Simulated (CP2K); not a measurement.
Runs of CP2K 2026.2 on CSO. Symmetry: R3m, No. 160, trigonal system. Conventional cell: a = 6.588 Å, b = 6.588 Å, c = 6.071 Å, α = 90.00°, β = 90.00°, γ = 120.00°. S (site symmetry 3m) is surrounded by 1 C at 1.56 Å. Around O (site symmetry 3m) lie 1 C at 1.18 Å. C (site symmetry 3m) has 1 O at 1.18 Å as nearest neighbours. The cell comes from a database or a generator and needn't be the stable form of this composition.

```csv
task,level,potentials or basis,smearing,EPS_DEFAULT,NGRIDS,CUTOFF of the grids,points a segment of the path (NPOINTS),bands added on the path,gap on the mesh (eV),pressure (GPa),largest force (eV/Å)
single point,PBEsol,"POTENTIAL_UZH S GTH-PBE-q6, O GTH-PBE-q6, C GTH-PBE-q4; TZVP-MOLOPT-PBE-GTH basis",fermi-dirac 0.05 eV,1.0E-10,5,600 Ry,-,-,4.94,0.6,0.60
band structure,r2SCAN,"POTENTIAL_UZH S GTH-SCAN-q6, O GTH-SCAN-q6, C GTH-SCAN-q4; TZVP-MOLOPT-SCAN-GTH basis",fermi-dirac 0.1 eV,1.0E-9,5,850 Ry,10,6,5.42,(a),-
band structure,LDA,"GTH_POTENTIALS S GTH-PADE-q6, O GTH-PADE-q6, C GTH-PADE-q4; TZVP-MOLOPT-PBE-GTH basis",fermi-dirac 0.01 eV,1.0E-10,5,600 Ry,10,6,(b),-1.6,0.79
band structure,PBEsol,"POTENTIAL_UZH S GTH-PBE-q6, O GTH-PBE-q6, C GTH-PBE-q4; TZVP-MOLOPT-PBE-GTH basis",fermi-dirac 0.0259 eV,1.0E-9,5,600 Ry,10,6,4.94,0.6,0.60
```

Alike in all rows: no spin polarisation; cell as given; k mesh 7 × 7 × 7.

Task: Fill in the values left out.

Result: (a) -1.2; (b) 4.86.

Caveats: the basis of atomic orbitals isn't converged, which shifts pressures, moduli and gaps; the potentials were made for another functional, which shifts forces and pressure (some runs); an odd mesh through Γ misses points on the zone boundary, where band edges often lie (some runs); the forces don't sum to zero, a sign of grid noise (some runs).

Wall times with 3 atoms in the input: PBEsol single point, 22 s; LDA band structure, 28 s; PBEsol band structure, 29 s; r2SCAN band structure, 58 s. They ran on one thread of AMD EPYC 7R43 (Zen 3) or Arm Neoverse N1. Launch command of the longest: `OMP_NUM_THREADS=1 cp2k.psmp -i cso_bands.inp -o cso_bands.out`. This isn't a like-for-like benchmark. The hosts were shared with other jobs.
